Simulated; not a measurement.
ThRu₃B₂

**The experiment.** The Crystallography Open Database holds a cell as deposited of hexagonal ThRu3B2 (space group P6/mmm), temperature not stated (1980, doi:10.1021/ic50213a022): a, c = 5.528, 3.070 Å, 13.54 Å³/atom.

Method: PBE, scalar-relativistic; no spin polarisation; PAW, 420 eV, 6×6×10 k-mesh, Gaussian smearing of 0.05 eV. The datasets are the program's generated set soft_2.

```cif
data_structure
_symmetry_space_group_name_H-M 'P 1'
_symmetry_Int_Tables_number 1
_cell_length_a 5.5453
_cell_length_b 5.5453
_cell_length_c 3.0741
_cell_angle_alpha 90.000
_cell_angle_beta 90.000
_cell_angle_gamma 120.000
_cell_volume 81.87
loop_
_atom_site_label
_atom_site_type_symbol
_atom_site_fract_x
_atom_site_fract_y
_atom_site_fract_z
_atom_site_occupancy
Th1 Th 0.00000 0.00000 0.00000 1
B1 B 0.33333 0.66667 0.00000 1
B2 B 0.66667 0.33333 0.00000 1
Ru1 Ru 0.50000 0.00000 0.50000 1
Ru2 Ru 0.50000 0.50000 0.50000 1
Ru3 Ru 0.00000 0.50000 0.50000 1
```

The chain of runs began from a cell as deposited in COD, expanded in volume.

The cell above was scaled in volume, and shape and atoms were relaxed at each volume within its symmetry. Energies are counted from the cell above.

```tsv
V (Å³/atom)	ΔE (meV/atom)	P from the stress (GPa)
12.894	32.92	14.77
13.098	16.94	10.31
13.371	4.09	4.87
13.644	0.00	0.00
13.917	3.80	-4.39
14.190	14.66	-8.31
14.599	42.67	-13.48
15.009	82.84	-17.86
```

Do the energies and the pressures agree? Compare −ΔE/ΔV between neighbouring points (1 meV/Å³ = 0.1602 GPa) with the mean of their pressures.

| interval (Å³/atom) | −ΔE/ΔV (GPa) | mean P (GPa) |
| --- | --- | --- |
| 12.89 to 13.10 | 12.5 | 12.5 |
| 13.10 to 13.37 | 7.5 | 7.6 |
| 13.37 to 13.64 | 2.4 | 2.4 |
| 13.64 to 13.92 | -2.2 | -2.2 |
| 13.92 to 14.19 | -6.4 | -6.3 |
| 14.19 to 14.60 | -11.0 | -10.9 |
| 14.60 to 15.01 | -15.7 | -15.7 |
They differ by 0.07 GPa at most.

What do the two routes give for V0, B0 and B0′?

A third-order Birch–Murnaghan fit of the energies: V0 = 13.64 Å³/atom, B0 = 231 GPa, B0′ = 4.4. A polynomial of P in ln V, with B = −dP/d ln V at P = 0: V0 = 13.64 Å³/atom, B0 = 231 GPa, B0′ = 4.4.

B0·V0 = 230.9 GPa × 13.64 Å³ = 19.66 eV/atom sets the scale: near the minimum ΔE ≈ ½ B0 V0 x², with x = V/V0 − 1, and a pressure of 2.3 GPa squeezes the volume by about 1 %. At the ends of the curve: x = −5.5 % predicts 29.7 meV/atom and the run gives 32.9; x = +10.0 % predicts 98.3 meV/atom and the run gives 82.8. The lopsidedness is anharmonic: atoms resist being pushed together more than being pulled apart.

**Against experiment.** PBE gives 5.545, 3.074 Å and 13.64 Å³/atom, +0.8 % in volume (+0.3 % in length) from the database's cell. PBE usually overestimates volumes by a few per cent.

No spin–orbit coupling, a notable omission for heavy elements. The run is a metal.

ThRu₃B₂ comes out as a stiff metal, with a bulk modulus of 231 GPa, far above that of elemental thorium and below that of ruthenium. The structure suggests why: ruthenium forms kagome nets, and boron sits in the trigonal prisms between them, so compression has to shorten both Ru–Ru contacts with 4d character and covalent Ru 4d–B 2p bonds. Thorium lies between the hexagons of adjacent nets and repeats along c every 3.074 Å, clearly closer than in the element. This spacing is probably set by the Ru–B framework rather than by strong Th–Th bonding, and the crowded thorium cores may add to the resistance.

The equilibrium volume lies close to the measured one. If the measurement was made near room temperature, thermal expansion is part of the experimental value, and the underlying static overestimate would be somewhat larger than 0.8 %. The matching energy and stress routes support the curvature within this model, but a hydrostatic modulus doesn't show how the stiffness divides between the nets and the c axis.

Wall-clock times with 6 atoms in the input, where recorded: PBE fixed-volume relaxation (7 runs), 5.2 to 8.6 s each; PBE single point, 23 s. They ran on 4 threads of Arm Neoverse V1. Launch command: `dft run input.yaml --threads 4 --pin off --max-ram 8192MiB --backend cpu --events-out ev --progress --plain --runs-dir out`. This isn't a like-for-like benchmark. The hosts were shared, so the times are rough. The program was a development build.
